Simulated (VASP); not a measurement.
# I: density of states

I, Cmce (no. 64), 4 atoms in the cell. AM05; PAW potentials I (PBE set).

What the run is for: density of states.

## Input

INCAR.step1:
```
SYSTEM = I
GGA      = AM             ! functional
ISMEAR   = 0              ! smearing method
SIGMA    = 0.03           ! smearing width, eV
LWAVE    = .False.        ! write WAVECAR
LCHARG   = .True.         ! write CHGCAR
NBANDS   = 34             ! bands
PREC     = Accurate       ! precision mode
LASPH    = .True.         ! aspherical terms in the spheres
LREAL    = .False.        ! projectors in reciprocal space
ALGO     = Normal         ! electronic algorithm
EDIFF    = 1E-6           ! SCF threshold, eV
NELM     = 120            ! most SCF steps
GGA_COMPAT= .False.      
ENCUT    = 450            ! plane-wave cutoff, eV
EFERMI   = MIDGAP       
KPAR     = 2             
```

INCAR.step2, as INCAR.step1 but for:
```
- ISMEAR = 0
- SIGMA = 0.03
- LCHARG = .True.
+ ISMEAR = -5
+ LCHARG = .False.
+ NEDOS = 4001
+ LORBIT = 11
+ EMIN = -13.8723
+ EMAX = 11.1277
+ ICHARG = 11
```

KPOINTS.step1:
```
k-points
0
Gamma
  6 6 3
```

KPOINTS.step2:
```
Automatic mesh
0
Gamma
  16 16 7
  0 0 0
```

POSCAR:
```
I
1.0
    3.6350350000     -2.3950200000      0.0000000000
    3.6350350000      2.3950200000      0.0000000000
    0.0000000000      0.0000000000      9.7934400000
I
4
Direct
    0.6493000000      0.3507000000      0.3844000000
    0.1493000000      0.8507000000      0.1156000000
    0.3507000000      0.6493000000      0.6156000000
    0.8507000000      0.1493000000      0.8844000000
```

Commands (each step's output is kept before the next begins):
```
cat potpaw_PBE.64/I/POTCAR > POTCAR
cp INCAR.step1 INCAR
cp KPOINTS.step1 KPOINTS
mpirun -np 2 vasp_std > vasp.out
cp INCAR.step2 INCAR
cp KPOINTS.step2 KPOINTS
mpirun -np 2 vasp_std > vasp.out
```

## Result

- Gap on the mesh (eV): 1.289
- Fermi level (eV): 3.128

Limits: Spin-orbit coupling is off, though it shifts bands of the heavy elements by a tenth of an eV or more.

VASP 6.6.1 took 266 s on 2 cores (Intel Xeon Platinum 8375C @ 2.90GHz (Ice Lake)), a shared host.
